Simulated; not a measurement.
Method: DFT PBE, scalar-relativistic, plane waves, PAW. Settings: cutoff 420 eV, Γ-centred meshes spaced at most about 0.3 Å⁻¹, and about 0.25 Å⁻¹ or finer for metals (2π included), Gaussian smearing. Spin is collinear.

These are static total energies at zero pressure.

Two relaxed structures of Mn3C:

1. (opposed, unequal moments (Mn +2.2, Mn -0.7, C +0.2 μB) on the magnetic atoms, averaged by element; signs in the order of the file + − − 0)

```xyz
4
Lattice="0.0000 2.6661 2.6661 2.6661 0.0000 2.6661 2.6661 2.6661 0.0000" Properties=species:S:1:pos:R:3 pbc="T T T"
Mn    2.6661    2.6661    2.6661
Mn    3.9991    3.9991    3.9991
Mn    1.3330    1.3330    1.3330
C     0.0000    0.0000    0.0000
```

2. (parallel moments up to 1.6 μB, with smaller opposite ones on C)

```xyz
4
Lattice="3.3866 0.0000 0.0000 0.0000 3.3866 0.0000 0.0000 0.0000 3.3866" Properties=species:S:1:pos:R:3 pbc="T T T"
Mn    0.0000    1.6933    1.6933
Mn    1.6933    0.0000    1.6933
Mn    1.6933    1.6933    0.0000
C     0.0000    0.0000    0.0000
```

Question: Which would you expect to be lower, and how large is the difference?

Answer: Cell 1 is lower, by 35 meV/atom. Cell 1 has the BiF3 (D0_3) type, space group Fm-3m (No. 225), 9.5 Å³/atom and no gap on its mesh; cell 2 has the Cu3Au (L1_2) type, space group Pm-3m (No. 221), 9.7 Å³/atom and no gap. Counting Mn atoms around C (those within 1.25 times the shortest such distance or 1.15 times the sum of covalent radii; a plus sign parts nearer from farther groups), cell 1 has C 8+6 and cell 2 has C 12. Their magnetic states differ too, which can make part of the margin. Even the lower one lies +0.67 eV/atom against the reference forms of the elements (uncorrected), so neither is stable at this level. In cell 1, around Mn on a site of symmetry m-3m lie 8 Mn at 2.31 Å and 6 C at 2.67 Å; Mn on a site of symmetry -43m has 4 Mn at 2.31 Å, 4 C at 2.31 Å and 6 Mn at 2.67 Å; C has 8 Mn at 2.31 Å and 6 Mn at 2.67 Å. In cell 2, Mn is surrounded by 4 C at 2.39 Å and 8 Mn at 2.39 Å; C is surrounded by 12 Mn at 2.39 Å. Both come from invented guesses. The lowest form computed isn't among them: it has space group Pnma (No. 62), 9.1 Å³/atom, is reached from a Materials Project cell and lies 0.74 eV/atom below the best shown.

Another magnetic order may lie lower. Cells relaxed within their symmetry can be saddle points. Some structure types and database cells were kept out of the candidates from the start, so a known form may be missing.
